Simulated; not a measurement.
# TaSeS (P3m1): a series of runs

One crystal, TaSeS, is run at these levels: LDA, LDA+U; tasks: relaxation of cell and atoms.

All numbers are computed with an electronic-structure code; they aren't measurements. Logs are shortened: lines on timing, memory, paths and dates and some standing lists are left out, and cuts for length are marked.

**1. Starting point**

The structure is trigonal, space group P3m1 (No. 156). Conventional cell: a = 3.433 Å, b = 3.433 Å, c = 6.400 Å, α = 90.00°, β = 90.00°, γ = 120.00°. Ta (site symmetry 3m) is surrounded by 3 S at 2.49 Å and 3 Se at 2.62 Å. Around Se (site symmetry 3m) lie 3 Ta at 2.62 Å. S (site symmetry 3m) has 3 Ta at 2.49 Å as nearest neighbours.

The cell comes from a database or a generator and needn't be the stable form of this composition.

**2. Relaxation of cell and atoms, LDA**

The input, input.yaml:

```yaml
crystal:
  lattice:
    - [3.4333277683, 0.0, 0.0]
    - [-1.7166638842, 2.9733490669, 0.0]
    - [0.0, 0.0, 6.39995]
  atoms:
    - { symbol: Ta, position: [0.0, 0.0, 0.010597] }
    - { symbol: Se, position: [0.6666666667, 0.3333333333, 0.743908] }
    - { symbol: S, position: [0.3333333333, 0.6666666667, 0.245495] }
hamiltonian:
  xc: lda
  pseudopotentials: { kind: paw }
kpoints:
  mp_grid: { grid: [9, 9, 4] }
scf:
  occupations: { method: fermi_dirac, width: 0.05 }
output:
  forces: true
  stress: true
  eigenvalues: true
relax:
  f_tol: 0.01
  max_steps: 40
  cell: { stress_tol: 0.05 }
```

Potentials or basis: built-in PAW.

Started as:

```sh
$ dft run input.yaml --threads 2 --pin off --max-ram 5632MiB --backend cpu --events-out ev --progress --plain --runs-dir out
```

Log:

```text
Warning: RAYON_NUM_THREADS=2 ignored (pool sized by the plan → 2); use --threads N
Engine: dft, aarch64-unknown-linux-gnu
Pseudopotentials: kind: paw
Pseudopotential: Ta, paw, valence charge 13, recommended cutoff 420 eV (normal), Ta.paw
Pseudopotential: Se, paw, valence charge 16, recommended cutoff 420 eV (normal), Se.paw
Pseudopotential: S, paw, valence charge 6, recommended cutoff 420 eV (normal), S.paw
Functional definition: SPW92
  exchange = slater_x
  correlation = pw_c
Crystal: 3 atoms, lattice volume = 65.334 Å³
Basis set: ecut = 420 eV, 1305 PW (Γ)
Bands: 22, of which v1, the nominal top of the filled ones, is band 18 counted from 1 (17 counted from 0)
Symmetry: 6 space group operations
Space group: P3m1 (ITA 156), of the structure as read, at distance tolerance 4.0e-5 Å
k-points: 43 of 324 (time reversal used)
Non-local potential: Ta, projectors of the file, l = 0: 3, l = 1: 2, l = 2: 2, l = 3: 1
Non-local potential: Se, projectors of the file, l = 0: 2, l = 1: 2, l = 2: 3, l = 3: 1
Non-local potential: S, projectors of the file, l = 0: 2, l = 1: 2, l = 2: 2
PAW form: soft (Blöchl's): semilocal exchange-correlation on the pseudo side does not see the compensation charge
PAW frozen core: Ta, regenerated for the run's functional, and the local potential with it (the file was generated under x = pbe(κ = 0.804, μ = 0.2195149727645171), c = pbe(β = 0.06672455060314922))
PAW frozen core: Se, regenerated for the run's functional, and the local potential with it (the file was generated under x = pbe(κ = 0.804, μ = 0.2195149727645171), c = pbe(β = 0.06672455060314922))
PAW frozen core: S, regenerated for the run's functional, and the local potential with it (the file was generated under x = pbe(κ = 0.804, μ = 0.2195149727645171), c = pbe(β = 0.06672455060314922))
PAW one-centre angular grid: Ta, 590 points (default); XC on 64 Gauss nodes
PAW one-centre angular grid: Se, 590 points (default); XC on 64 Gauss nodes
PAW one-centre angular grid: S, 110 points (default); XC on 64 Gauss nodes
Initial density: superposition of atomic densities (neutral atoms: chi_scale 0, normalization atom), corrected by the library's trained network
Initial wavefunctions: pseudopotential atomic-orbital guess
Functional: x = slater, c = lda
SCF iter   1: F=—  HF=-15938.171986 eV  |F-HF|=—  |Δ(HF+E_count)|=         —  Δρ=5.79e-3  dr2=3.13e-2  ethr=1.77e-3  ⟨swp⟩=5.7  Hψ=4483  notcnv=0
preconditioner: auto → LDOS  [metal: Δε(μ)=0.028 eV  Ē_g=8.276 eV  σ=0.050 eV  W_gap=0.13  n_scr=22 (ndim 8)  ℏωp=18.9 eV  f_vac=0.045  D(μ)=2.11/eV (n_scr^D=22)  β→1.0]
SCF iter   2: F=—  HF=-15938.166829 eV  |F-HF|=—  |Δ(HF+E_count)|=   5.16e-3  Δρ=1.65e-3  dr2=1.62e-3  ethr=8.94e-5  ⟨swp⟩=2.0  Hψ=1380  notcnv=0
SCF iter   3: F=—  HF=-15938.166586 eV  |F-HF|=—  |Δ(HF+E_count)|=   2.43e-4  Δρ=7.49e-4  dr2=7.07e-4  ethr=4.62e-6  ⟨swp⟩=2.0  Hψ=1659  notcnv=0
SCF iter   4: F=—  HF=-15938.166312 eV  |F-HF|=—  |Δ(HF+E_count)|=   2.74e-4  Δρ=1.69e-4  dr2=2.20e-5  ethr=2.02e-6  ⟨swp⟩=2.0  Hψ=1657  notcnv=0
SCF iter   5: F=—  HF=-15938.166303 eV  |F-HF|=—  |Δ(HF+E_count)|=   8.52e-6  Δρ=4.97e-5  dr2=1.50e-6  ethr=6.28e-8  ⟨swp⟩=2.0  Hψ=1659  notcnv=0
SCF iter   6: F=-15938.166303 eV  HF=-15938.166303 eV  |F-HF|=4.92e-8  |Δ(HF+E_count)|=   5.02e-7  Δρ=1.05e-5  dr2=8.72e-8  ethr=2.86e-10  ⟨swp⟩=3.4  Hψ=4324  notcnv=0
SCF 1 converged in 6 iterations: F = -15938.166303 eV  dr2 = 8.72e-8
relax step   1: F+E_penalty+E_count = -15938.16630266 eV  Δ(F+E_penalty+E_count) = +0.000e0 eV  max|allowed force component| = 6.259e-1 eV/Å  Δτ_max = 0.0000 Å  P = -6.887 GPa  Ω = 65.334 Å³  (6 SCF iters, dr2 threshold 1.00e-7 eV, accepted)
Crystal: 3 atoms, lattice volume = 56.783 Å³
Basis set: ecut = 420 eV, 1113 PW (Γ)
Initial density: handed on by an earlier stage of this run
Initial wavefunctions: those handed on with the density
[... 48 lines left out ...]
Crystal: 3 atoms, lattice volume = 57.413 Å³
iter 1 solved again at ethr=1.19e-6 eV; its pass at ethr=3.10e-3 eV (dr2=4.17e-4 eV) is discarded
SCF iter   1: F=—  HF=-15938.291718 eV  |F-HF|=—  |Δ(HF+E_count)|=         —  Δρ=4.34e-4  dr2=4.09e-4  ethr=1.19e-6  ⟨swp⟩=2.0  Hψ=4286  notcnv=0
preconditioner: auto → Kerker (q_TF=auto, 2.512 Å⁻¹)  [metal: Δε(μ)=0.009 eV  Ē_g=8.747 eV  σ=0.050 eV  W_gap=0.05  n_scr=22 (ndim 8)  ℏωp=20.2 eV  f_vac=0.008  D(μ)=1.47/eV (n_scr^D=4)]
SCF iter   2: F=—  HF=-15938.291667 eV  |F-HF|=—  |Δ(HF+E_count)|=   5.15e-5  Δρ=1.95e-4  dr2=8.82e-5  ethr=1.17e-6  ⟨swp⟩=1.0  Hψ=946  notcnv=0
SCF iter   3: F=—  HF=-15938.291650 eV  |F-HF|=—  |Δ(HF+E_count)|=   1.64e-5  Δρ=7.38e-5  dr2=1.76e-5  ethr=2.52e-7  ⟨swp⟩=2.8  Hψ=1659  notcnv=0
SCF iter   4: F=—  HF=-15938.291648 eV  |F-HF|=—  |Δ(HF+E_count)|=   2.36e-6  Δρ=4.11e-5  dr2=2.06e-6  ethr=5.02e-8  ⟨swp⟩=2.5  Hψ=1491  notcnv=0
SCF iter   5: F=—  HF=-15938.291647 eV  |F-HF|=—  |Δ(HF+E_count)|=   5.55e-7  Δρ=1.61e-5  dr2=2.48e-7  ethr=5.89e-9  ⟨swp⟩=2.0  Hψ=1644  notcnv=0
SCF iter   6: F=-15938.291647 eV  HF=-15938.291647 eV  |F-HF|=1.14e-9  |Δ(HF+E_count)|=   5.62e-8  Δρ=5.41e-6  dr2=2.13e-8  ethr=8.19e-11  ⟨swp⟩=3.1  Hψ=4280  notcnv=0
SCF 6 converged in 6 iterations: F = -15938.291647 eV  dr2 = 2.13e-8
relax step   6: F+E_penalty+E_count = -15938.29164715 eV  Δ(F+E_penalty+E_count) = -9.519e-5 eV  max|allowed force component| = 1.792e-3 eV/Å  Δτ_max = 0.0035 Å  P = -0.002 GPa  Ω = 57.413 Å³  energy of the carried Pulay correction = +1.480e-3 eV  (6 SCF iters, dr2 threshold 2.87e-8 eV, accepted)
Initial wavefunctions: pseudopotential atomic-orbital guess (no wavefunctions were taken with the density)
iter 1 solved again at ethr=6.93e-8 eV; its pass at ethr=3.10e-3 eV (dr2=2.43e-5 eV) is discarded
SCF iter   1: F=—  HF=-15938.290550 eV  |F-HF|=—  |Δ(HF+E_count)|=         —  Δρ=1.00e-4  dr2=6.10e-7  ethr=6.93e-8  ⟨swp⟩=3.0  Hψ=6858  notcnv=0
preconditioner: auto → Kerker (q_TF=auto, 2.512 Å⁻¹)  [metal: Δε(μ)=0.009 eV  Ē_g=8.750 eV  σ=0.050 eV  W_gap=0.04  n_scr=22 (ndim 8)  ℏωp=20.2 eV  f_vac=0.008  D(μ)=1.47/eV (n_scr^D=4)]
SCF iter   2: F=—  HF=-15938.290550 eV  |F-HF|=—  |Δ(HF+E_count)|=   7.31e-8  Δρ=5.51e-5  dr2=3.33e-7  ethr=1.74e-9  ⟨swp⟩=2.0  Hψ=1643  notcnv=0
SCF iter   3: F=—  HF=-15938.290550 eV  |F-HF|=—  |Δ(HF+E_count)|=   1.52e-7  Δρ=1.98e-5  dr2=4.45e-8  ethr=9.50e-10  ⟨swp⟩=1.3  Hψ=1007  notcnv=0
SCF iter   4: F=—  HF=-15938.290550 eV  |F-HF|=—  |Δ(HF+E_count)|=   8.95e-9  Δρ=2.67e-6  dr2=2.52e-9  ethr=1.27e-10  ⟨swp⟩=2.9  Hψ=1727  notcnv=0
SCF iter   5: F=—  HF=-15938.290550 eV  |F-HF|=—  |Δ(HF+E_count)|=  8.42e-10  Δρ=7.62e-7  dr2=3.42e-10  ethr=7.21e-12  ⟨swp⟩=2.0  Hψ=1638  notcnv=0
SCF iter   6: F=—  HF=-15938.290550 eV  |F-HF|=—  |Δ(HF+E_count)|=  1.27e-11  Δρ=2.02e-7  dr2=5.90e-11  ethr=1.00e-12  ⟨swp⟩=2.6  Hψ=1440  notcnv=0
SCF iter   7: F=-15938.290550 eV  HF=-15938.290550 eV  |F-HF|=0.00e0  |Δ(HF+E_count)|=  3.64e-12  Δρ=6.12e-8  dr2=4.43e-12  ethr=1.00e-12  ⟨swp⟩=6.0  Hψ=4051  notcnv=0
SCF 7 converged in 7 iterations: F = -15938.290550 eV  dr2 = 4.43e-12
relax step   7: F+E_penalty+E_count = -15938.29054974 eV  Δ(F+E_penalty+E_count) = +1.097e-3 eV  max|allowed force component| = 1.779e-3 eV/Å  Δτ_max = 0.0000 Å  P = -0.013 GPa  Ω = 57.413 Å³  stress off target by 2.60e-2 GPa  SCF on the basis re-selected at this cell (its energy is not comparable with the rows above)  (7 SCF iters)
basis re-selected at this cell: Δ(F+E_penalty+E_count) = +1.097e-3 eV, ΔP = -0.011 GPa vs the last step (what re-selecting the basis moved, of the pressure what is left beyond the Pulay correction that the steps carried, after the strain that the cell walked since its last selection, with what the two solves' SCF thresholds leave and, on support functions, any second-order correction that the steps lacked; it is no measure of the basis error at this ecutwfc). The dense FFT grid was sized anew with the basis: this SCF ran on 24×24×40 points, the steps before it on 24×24×45, so part of this shift can come from that change (see relax.cell in the input reference). This SCF's stress stands 2.60e-2 GPa from its target on what of the cell is left free (relax.cell.stress_tol is 5.00e-2 GPa) and its largest allowed force component is 1.78e-3 eV/Å (relax.f_tol is 1.00e-2 eV/Å): within both
SCF converged after 7 iterations
Free energy (F): -15938.290550 eV
Harris-Foulkes:  -15938.290550 eV  (|F-HF|=0.00e0)
Internal energy: -15938.278472 eV  (E = F + TS)
E sigma→0 (E₀):  -15938.284511 eV
Entropy (-TS):   -0.012078 eV (-4.026 meV/atom)
Fermi energy:    12.072185 eV
--- Per-component energies (eV) ---
  E_band       = -505.918323
  E_kinetic    = 595.776323
  E_local      = -3567.357892  (includes V_loc(G=0)·N_el)
  E_nonlocal   = -539.331527
  E_hartree    = 1654.046026
  E_xc         = -418.574269
  E_vxc        = -392.726868  (∫ρ·V_xc dr)
  E_paw        = -10544.819382  (= ΣΔE_a)
  E_vpaw       = 89.630153  (= ΣTr[D̂ρ^β])
  E_aug_tail   = -0.000455  (compensation charges beyond the density's cutoff)
  E_ewald      = -3120.646758
  E_core_change = 2.629463  (= ΣΔE_core)
  E_smearing   = -0.012078  (= −TS)
  E_closure    = -0.000000  (closes the sum)
  Σ components = -15938.290550   (vs F -15938.290550, Δ=0.00e0)
--- Forces (eV/Å), atoms counted from 1 ---
  atom   1  Ta    -0.00000000     0.00000000    -0.00177923
  atom   2  Se     0.00000000     0.00000000     0.00095448
  atom   3  S      0.00000000     0.00000000     0.00082352
  max |Σ_I F_I| component: 1.23e-6 eV/Å
--- Stress (GPa, compression-positive) ---
       -0.005982       0.000000      -0.000000
        0.000000      -0.005982       0.000000
       -0.000000       0.000000      -0.026021
  P = ⅓ Tr σ = -0.0127 GPa (-0.127 kbar)
--- Band table (eV; the first three rows and the last of 43) ---
  k-point 0: bands = ["-56.4744", "-35.9146", "-35.9146", "-35.9051", "-35.9051", "-35.9009", "-22.9742", "-22.9279", "-22.9279", "-3.1209", "-1.1285", "4.8678", "8.5293", "8.5293", "11.0765", "11.9278", "12.0557", "12.0557", "12.3136", "12.3136", "15.8907", "15.8907"]
  k-point 1: bands = ["-56.4744", "-35.9146", "-35.9146", "-35.9051", "-35.9051", "-35.9009", "-22.9743", "-22.9279", "-22.9279", "-2.9436", "-1.4651", "5.5090", "8.5545", "8.5545", "9.5453", "11.9279", "11.9279", "12.2873", "12.2873", "12.7709", "16.1877", "16.1877"]
  k-point 2: bands = ["-56.4744", "-35.9146", "-35.9146", "-35.9051", "-35.9051", "-35.9009", "-22.9744", "-22.9279", "-22.9279", "-2.6542", "-1.8977", "6.5440", "8.1299", "8.5806", "8.5806", "11.8060", "11.8060", "12.2647", "12.2647", "13.0846", "16.5001", "16.5001"]
  k-point 42: bands = ["-56.4595", "-35.9139", "-35.9136", "-35.9050", "-35.9047", "-35.8990", "-23.1362", "-23.1322", "-22.9049", "-0.8379", "-0.7713", "6.6079", "6.6933", "6.8398", "8.0450", "8.6818", "8.6836", "13.1220", "13.1974", "13.6668", "17.2209", "17.5165"]
--- Relaxed structure (6 steps of the walk, 6 accepted, 1 SCFs on fresh bases) ---
  F+E_penalty+E_count = -15938.29054974 eV   max|allowed force component| = 1.779e-3 eV/Å   (the final SCF, on the basis selected at the relaxed cell)
  cell:  # Å, volume = 57.4126 Å³
    - [3.3451965506404964, 2.8126621900381675e-11, 2.189014172437194e-33]
    - [-1.6725982753446063, 2.897025193492684, 1.938679925844305e-33]
    - [4.080467172977903e-33, 6.528747476764644e-33, 5.924248742620986]
  atoms:
    - { symbol: Ta, position: [1.278446989214487e-33, 6.621248778005825e-34, 0.010671433834461175] }
    - { symbol: Se, position: [0.6666666666666667, 0.3333333333333333, 0.7253068221197411] }
    - { symbol: S, position: [0.33333333333333337, 0.6666666666666666, 0.26402174404579803] }
```

It took 26 s on 2 threads of Arm Neoverse V2, shared host; peak memory 0.4 GiB.

What came out:

```yaml
Free_energy: -15938.2905 eV
Relaxed_volume: 19.14 Å³/atom
Relaxed_cell: a = 3.345 Å, b = 3.345 Å, c = 5.924 Å, α = 90.00°, β = 90.00°, γ = 120.00°
Space_group_after_relaxing_to_0.05_Å: P3m1 (No. 156)
Energy_gained_by_relaxing: 41.4 meV/atom
Ionic_steps: 7
Pressure_after_relaxing: 0.0 GPa
Band_gap_on_the_k_mesh: none (metal or under the smearing width)
```

The path:
```tsv
step	energy change (eV)	largest force (eV/Å)	volume (Å³)
1	0.0000	0.6258	65.33
2	-0.0437	1.0652	56.78
3	-0.1207	0.0524	58.42
4	-0.1251	0.0301	57.06
5	-0.1252	0.0214	57.54
6	-0.1253	0.0018	57.41
7	-0.1242	0.0018	57.41
```

Final structure:
```xyz
3
Lattice="3.3452 0.0000 0.0000 -1.6726 2.8970 0.0000 0.0000 0.0000 5.9242" Properties=species:S:1:pos:R:3 pbc="T T T"
Ta    0.0000    0.0000    0.0632
Se    1.6726    0.9657    4.2969
S     0.0000    1.9314    1.5641
```

Levels at points of the mesh, in eV from the Fermi level:
```csv
k point,band 15,band 16,band 17,band 18,band 19,band 20,band 21,band 22
"(0.00, 0.00, 0.00)",-1.00,-0.14,-0.02,-0.02,0.24,0.24,3.82,3.82
"(0.00, 0.00, -0.50)",-3.49,-0.27,-0.27,0.19,0.19,1.01,4.43,4.43
```

Caveat: the plane-wave basis is chosen anew once the cell has moved, so the energies of steps on either side of that aren't comparable; the PAW data sets come from PBE, with cores solved anew for the run's functional, which leaves a small shift of forces and pressure. Spin-orbit coupling is left out, which matters for the levels of Ta.

**3. Relaxation of cell and atoms, LDA+U**

Edit input.yaml of step 2 so:

```diff
@@ -12,2 +12,3 @@
   pseudopotentials: { kind: paw }
+  hubbard: { sites: [{ species: Ta, l: d, u_eff: 1.0 }] }
 kpoints:
@@ -20,2 +21,6 @@
   eigenvalues: true
+  write_density: true
+  write_potential: true
+  elf: true
+  volumetric_format: npy
 relax:
```

Potentials or basis: built-in PAW.

Started as:

```sh
$ dft run input.yaml --threads 2 --pin off --max-ram 5632MiB --backend cpu --events-out ev --progress --plain --runs-dir out
```

It took 33 s on 2 threads of Arm Neoverse V2, shared host; peak memory 0.45 GiB.

The run converged. Its results:

```
Free energy                            : -15937.0939 eV
Relaxed volume                         : 19.23 Å³/atom
Relaxed cell                           : a = 3.353 Å, b = 3.353 Å, c = 5.927 Å, α = 90.00°, β = 90.00°, γ = 120.00°
Space group after relaxing (to 0.05 Å) : P3m1 (No. 156)
Energy gained by relaxing              : 37.3 meV/atom
Ionic steps                            : 7
Pressure after relaxing                : 0.0 GPa
Band gap on the k mesh                 : none (metal or under the smearing width)
```

Step by step:
```
step  energy change (eV)  largest force (eV/Å)  volume (Å³)
   1              0.0000                0.6104        65.33
   2             -0.0311                1.0060        56.33
   3             -0.1080                0.0435        58.91
   4             -0.1128                0.0409        57.39
   5             -0.1130                0.0171        57.79
   6             -0.1130                0.0003        57.70
   7             -0.1120                0.0001        57.70
```

Final structure:
```
Ta Se S
1.0
     3.35275    0.00000    0.00000
    -1.67637    2.90357    0.00000
     0.00000    0.00000    5.92740
Ta Se S
1 1 1
Cartesian
  0.0000 0.0000 0.0630
  1.6764 0.9679 4.3021
  0.0000 1.9357 1.5623
```

Levels at points of the mesh, in eV from the Fermi level:
| k point | band 14 | band 15 | band 16 | band 17 | band 18 | band 19 | band 20 | band 21 | band 22 |
| --- | --- | --- | --- | --- | --- | --- | --- | --- | --- |
| (0.00, 0.00, 0.00) | -3.56 | -1.02 | -0.13 | -0.06 | -0.06 | 0.24 | 0.24 | 3.80 | 3.80 |
| (0.00, 0.00, -0.50) | -3.51 | -3.51 | -0.31 | -0.31 | 0.20 | 0.20 | 1.01 | 4.40 | 4.40 |

Eigenvalues of the final occupation matrices:
```csv
site,spin,trace,eigenvalues
site 1,1,1.99,0.37 0.37 0.40 0.42 0.42
```

Caveat: the plane-wave basis is chosen anew once the cell has moved, so the energies of steps on either side of that aren't comparable; U without spin polarisation on a metal has little footing; the PAW data sets come from PBE, with cores solved anew for the run's functional, which leaves a small shift of forces and pressure. Spin-orbit coupling is left out, which matters for the levels of Ta.
